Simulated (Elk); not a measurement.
CdSe: the change of interstitial charge with volume per atom

All-electron APW+lo DFT of a crystal at fixed atoms; charges and moments inside the muffin-tin spheres and between them, moments signed along the start. The results are calculated, by Elk 11.2.3 patched.

Cell of the first row (space group F-43m, No. 216):
```
cell vectors (Å)
   0.0000     3.0076     3.0076
   3.0076     0.0000     3.0076
   3.0076     3.0076     0.0000
atoms (fractions of the cell vectors)
Cd  0.00000  0.00000  0.00000
Se  0.25000  0.25000  0.25000
```

Settings of every row: method all-electron APW+lo; functional PBE; relativity scalar; k mesh 7x7x7; filling fermi-dirac; smearing width 0.0136 eV; radius times cutoff 8; density cutoff 16 1/bohr; wave l max 10; potential l max 7; inner l max 3; radial mesh scale 2; empty states per atom 8; radial step 4; loop limit 120; point nuclei yes; added local orbitals none.

Atom:
| element | start moment (sign of the seed field) | sphere radius (Å) |
| --- | --- | --- |
| Cd | 0 | 1.27 |
| Se | 0 | 1.1748 |

| row | volume per atom (Å³) | interstitial charge (electrons) |
| --- | --- | --- |
| 1 | 27.206 | 3.7448 |
| 2 | 27.495 | 3.7598 |
| 3 | 27.784 | ? |
| 4 | 28.363 | 3.8023 |
| 5 | 28.653 | 3.8155 |
| 6 | 28.942 | 3.8283 |
| 7 | 29.232 | 3.8409 |
| 8 | 29.521 | 3.8528 |
| 9 | 30.1 | 3.8758 |
| 10 | 30.679 | 3.8974 |

Question: what interstitial charge should row 3 give?

Worked fit of interstitial charge. Take t = volume per atom − 29, in Å³. The shown rows have t = -1.794, -1.505, -0.637, -0.347, -0.058, 0.232, 0.521, 1.1, 1.679. Least squares give interstitial charge = 3.83088 + 0.043604 × t − 0.002415 × t² electrons; a straight line predicts inner rows, each left out in turn, worse (root mean square 0.0026 against 0.00013 electrons). The rows lie off it by -0.0001, 0.0000, 0.0002, 0.0000, 0.0000, 0.0000, -0.0001, -0.0001, 0.0001. The withheld row has t = -1.216, so the fit gives 3.83088 + 0.043604 × (-1.216) − 0.002415 × (-1.216)² = 3.7743 electrons.

The calculation gave 3.7745 electrons. The fit lies 0.0002 electrons (0.13 % of the column's range) below it; its largest miss of a shown row is 0.0002 electrons.

Time and hardware: 10 timed runs behind this (inputs of 2 atoms) took 41 to 84 s of wall time each (median 68 s), on one thread of Arm Neoverse N1 or Arm Neoverse V2 (where recorded). Launch command of the longest: `OMP_NUM_THREADS=1 elk`. Some hosts were shared, so the times are rough.
